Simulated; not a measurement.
Input file:

```yaml
crystal:
  lattice:
    - [5.3198056105, 0.0, 0.0]
    - [0.0, 5.3198056105, 0.0]
    - [0.0, 0.0, 5.3198056105]
  atoms:
    - { symbol: Ba, position: [0.0, 0.5, 0.5] }
    - { symbol: Ba, position: [0.5, 0.0, 0.5] }
    - { symbol: Ba, position: [0.5, 0.5, 0.0] }
    - { symbol: Pb, position: [0.0, 0.0, 0.0] }
    - { symbol: O, position: [0.5, 0.5, 0.5] }
basis:
  ecutwfc: 500
kpoints:
  mp_grid: { grid: [8, 8, 8] }
hamiltonian:
  xc: r2scan
scf:
  occupations: { method: gaussian, width: 0.1 }
output:
  forces: true
  stress: true
  eigenvalues: true
```

Launched with
```bash
dft run input.yaml --threads 1 --pin off --max-ram 2560MiB --backend cpu --events-out ev --progress --plain --runs-dir out
```

Computed with DFT r2SCAN, scalar-relativistic, plane waves, PAW.

Abridged output (final results; tables in files aren't shown):

```
SCF 1 converged in 7 iterations: F = -30388.054195 eV  dr2 = 8.10e-8
SCF converged after 7 iterations
Free energy (F): -30388.054195 eV
Harris-Foulkes:  -30388.054195 eV  (|F-HF|=1.88e-8)
Internal energy: -30388.053171 eV  (E = F + TS)
E sigma→0 (E₀):  -30388.053683 eV
Entropy (-TS):   -0.001024 eV (-0.205 meV/atom)
Fermi energy:    10.573060 eV
--- Per-component energies (eV) ---
  E_band       = -150.022414
  E_kinetic    = 981.962121
  E_local      = -2296.066216  (includes V_loc(G=0)·N_el)
  E_nonlocal   = 565.691635
  E_hartree    = 876.414084
  E_xc         = -756.090118
  E_vxc        = -698.394368  (∫ρ·V_xc dr)
  E_paw        = -26353.880830  (= ΣΔE_a)
  E_vpaw       = -495.308876  (= ΣTr[D̂ρ^β])
  E_aug_tail   = 0.001016  (compensation charges beyond the density's cutoff)
  E_vtau       = 39.256452  (kinetic-family band-sum trace: ∫τ·v_τ [+ j·A + Jᵃ·Aᵃ] dr)
  E_ewald      = -3407.229673
  E_core_change = 1.144809  (= ΣΔE_core)
  E_smearing   = -0.001024  (= −TS)
--- Forces (eV/Å), atoms counted from 1 ---
  atom   1  Ba     0.00000000     0.00000000     0.00000000
  atom   2  Ba     0.00000000     0.00000000     0.00000000
  atom   3  Ba     0.00000000     0.00000000     0.00000000
  atom   4  Pb     0.00000000     0.00000000     0.00000000
  atom   5  O      0.00000000     0.00000000     0.00000000
--- Stress (GPa, compression-positive) ---
        4.490155       0.000000       0.000000
        0.000000       4.490155       0.000000
        0.000000       0.000000       4.490155
  P = ⅓ Tr σ = 4.4902 GPa (44.902 kbar)
--- Band table (eV; the first three rows and the last of 35) ---
  k-point 0: bands = ["-18.9056", "-18.5341", "-18.5341", "-8.7636", "-5.7607", "-5.7607", "-5.7607", "-5.7475", "-5.7475", "-4.4009", "-4.4009", "-4.4009", "-3.4225", "-3.4225", "-3.4225", "-3.0401", "-3.0401", "-3.0401", "2.2160", "7.4352", "7.4352", "7.4352", "10.4745", "10.4745", "10.7152", "10.7152", "10.7152", "11.0202", "11.0202", "11.0202"]
  k-point 1: bands = ["-18.8931", "-18.5459", "-18.5338", "-8.8060", "-5.7648", "-5.7648", "-5.7607", "-5.7501", "-5.7466", "-4.3711", "-4.3711", "-4.3092", "-3.4328", "-3.4328", "-3.4265", "-3.0615", "-3.0615", "-3.0517", "2.2916", "7.1999", "7.4197", "7.4197", "9.9041", "10.4439", "10.4439", "10.6282", "10.7606", "11.2123", "11.3675", "11.3675"]
  k-point 2: bands = ["-18.8585", "-18.5789", "-18.5332", "-8.9031", "-5.7744", "-5.7744", "-5.7606", "-5.7565", "-5.7445", "-4.2905", "-4.2905", "-4.0982", "-3.4724", "-3.4724", "-3.4358", "-3.1069", "-3.1069", "-3.0666", "2.4798", "6.6726", "7.3860", "7.3860", "9.0564", "10.1058", "10.1058", "10.8845", "11.0622", "11.6445", "11.9962", "11.9962"]
  k-point 34: bands = ["-18.6456", "-18.6456", "-18.6456", "-9.5688", "-5.7589", "-5.7589", "-5.7589", "-5.7393", "-5.7393", "-4.1942", "-4.1942", "-4.1942", "-3.0980", "-2.9835", "-2.9835", "-2.9835", "-2.9778", "-2.9778", "2.4003", "5.6460", "5.6460", "5.6460", "10.3874", "10.3874", "10.3874", "11.8237", "11.8237", "11.8237", "13.0087", "13.0087"]
```

Self-consistency was reached.

It took 30 s on 1 thread of Arm Neoverse V1 (shared host), peak memory 0.74 GiB.

Spin–orbit coupling is left out, which can shift energies with elements as heavy as these.